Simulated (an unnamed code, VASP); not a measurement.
**Two plane-wave programs on BAs**

Contents of INCAR:

```
PREC     = Accurate       # precision mode
ENCUT    = 520            # plane-wave cutoff, eV
EDIFF    = 1E-6           # SCF threshold, eV
ISMEAR   = 0              # smearing method
SIGMA    = 0.02           # smearing width, eV
LREAL    = F              # projectors in reciprocal space
LASPH    = T              # aspherical terms in the spheres
NELM     = 100            # most SCF steps
ALGO     = Normal         # electronic algorithm
ISIF     = 2              # what is computed and relaxed
LWAVE    = F              # write WAVECAR
LCHARG   = F              # write CHGCAR
GGA      = PE             # functional
NBANDS   = 11             # bands
```

The input KPOINTS:

```
Automatic mesh
0
Gamma
  12 12 12
```

File POSCAR:

```
BAs
1.0
    0.0000000000      4.1667353324      2.5821783615
    1.4920596443      0.0000000000      2.5821783615
    1.4920596443      4.1667353324      0.0000000000
B As
1 1
Direct
    0.0000486500      0.0000486500      0.9999513500
    0.6666513400      0.6666513400      0.3333486600
```

Input for the unnamed code:

```yaml
crystal:
  lattice:
    - [0.0, 4.1667353324, 2.5821783615]
    - [1.4920596443, 0.0, 2.5821783615]
    - [1.4920596443, 4.1667353324, 0.0]
  atoms:
    - { symbol: B, position: [4.865e-05, 4.865e-05, 0.99995135] }
    - { symbol: As, position: [0.66665134, 0.66665134, 0.33334866] }
basis:
  ecutwfc: 420
kpoints:
  mp_grid: { grid: [12, 12, 12] }
hamiltonian:
  xc: pbe
scf:
  occupations: { method: gaussian, width: 0.02 }
output:
  forces: true
  stress: true
  eigenvalues: true
```

Alike in both runs: task single point; functional PBE; k mesh 12 × 12 × 12; occupations gaussian, width 0.02 eV; no spin polarisation.

```csv
,VASP,unnamed code
version,VASP 6.6.1,unnamed code
potentials or method,"VASP PAW PBE potentials, release 64 (B, As)","scalar-relativistic, plane waves, PAW"
plane-wave cutoff (eV),520,420
valence electrons in the cell,8,18
```

```csv
,VASP,unnamed code,unnamed code less VASP
gap on the k mesh at the Fermi level (eV),0.30,0.32,+0.023
least direct gap on the mesh (eV),0.31,0.35,+0.034
pressure (GPa),61.5,59.4,-2.07
largest component of the traceless stress (GPa),61.11,59.02,-2.095
rms of the force components (eV/Å),0.012,0.011,-0.0005
```

Atom by atom the forces differ by 0.001 eV/Å (rms over components). The two sets of potentials don't hold the same shells in valence.

Caveats: the cell as given lies far from equilibrium; so large a pressure means that the cell lies far from this level's equilibrium, or that cutoff or potentials fall short (VASP). A k mesh can miss the band edges.
